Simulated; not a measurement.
**One structure, 3 elements: TiRh3, ZrRh3, HfRh3**

Plane-wave DFT with scalar-relativistic PAW potentials, cutoff 420 eV, Γ-centred meshes chosen by cell and gap, Gaussian smearing with energies taken to zero width. Every cell was relaxed (cell and atoms) in a run of its own, within the symmetry of its start. Functional: PBEsol.

All members share space group Pm-3m and the same sites; only the element on one set of sites changes (Ti, Zr, Hf). Members needn't be the stable form of their composition. Energies over the elements, where given, are against the elements' standard states in the same functional (H₂, N₂, O₂ and halogens uncorrected, Hg as a solid). The first member:

Space group Pm-3m (No. 221). a = 3.800 Å, b = 3.800 Å, c = 3.800 Å, α = 90.00°, β = 90.00°, γ = 90.00°
| atom | site | symmetry | x | y | z |
| --- | --- | --- | --- | --- | --- |
| Ti | 1a | m-3m | 0.0000 | 0.0000 | 0.0000 |
| Rh | 3c | 4/mm.m | 0.0000 | 0.5000 | 0.5000 |

| compound | V (Å³/atom) | a (Å) | energy over elements (eV/atom) |
| --- | --- | --- | --- |
| TiRh3 | 13.71 | 3.800 | -0.641 |
| HfRh3 | 14.77 | 3.895 | -0.732 |

Question: Predict the member with Zr.

Answer: V (Å³/atom) 14.88, a (Å) 3.904, energy over elements (eV/atom) -0.700. Interpolating linearly in period between Ti and Hf would give 14.24 Å³/atom (4.3 % too small), with -0.687 eV/atom over the elements. Over the whole series the volume has no steady trend down the group (least for Ti); all are metallic on the mesh; binding against the elements strengthens. Hf is no larger than Zr here (14.77 against 14.88 Å³/atom), as one expects from the lanthanide contraction and relativistic shrinking of 6s.

Spin-orbit coupling is left out, which matters for the bands of heavy elements.

Run times: 7 timed runs behind this took 1.2 to 67 s of wall time each (median 17 s), on 1 to 4 threads of Arm Neoverse V1 or Arm Neoverse V2 (where recorded). Launch command of the longest: `dft run input.yaml --threads 1 --pin off --max-ram 2560MiB --backend cpu --events-out ev --progress --plain --runs-dir out`. Some hosts were shared, and the program was a development build.
